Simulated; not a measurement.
Rough cost of magnetic runs on MnSe (Fm-3m), 2 threads of AMD EPYC 9R45 96-Core Processor (Zen 5), on a shared host.

```yaml
crystal:
  lattice:
    - [0.00000, 2.72000, 2.72000]
    - [-2.72000, 2.72000, 0.00000]
    - [-2.72000, -2.72000, 5.44000]
  atoms:
    - { symbol: Mn, position: [0.00000, 0.00000, 0.00000] }
    - { symbol: Mn, position: [0.00000, 0.50000, 0.50000] }
    - { symbol: Se, position: [0.50000, 0.25000, 0.75000] }
    - { symbol: Se, position: [0.50000, 0.75000, 0.25000] }
```

```
                      run  functional, mesh  k points solved  bands  iterations  wall time (s)  peak memory (GiB)
    PAW: parallel moments     PBE, 10×10×10              116     42          12             13               0.81
PAW: no spin polarisation     PBE, 10×10×10              116     38           7            2.6                0.6
    LAPW: start Mn1↑ Mn2↓     PBE, 10×10×10              116     52          13             30                1.6
     PAW: start Mn1↑ Mn2↓     PBE, 10×10×10              116     42          12             11               0.82
   LAPW: parallel moments     PBE, 10×10×10              116     52          16             69                1.7
```

Q: Roughly how much dearer is an iteration by LAPW than by PAW among the runs with the first row's mesh and spin treatment (collinear)?

A: About 3 times (medians of wall time over iterations; times from a shared host are rough).
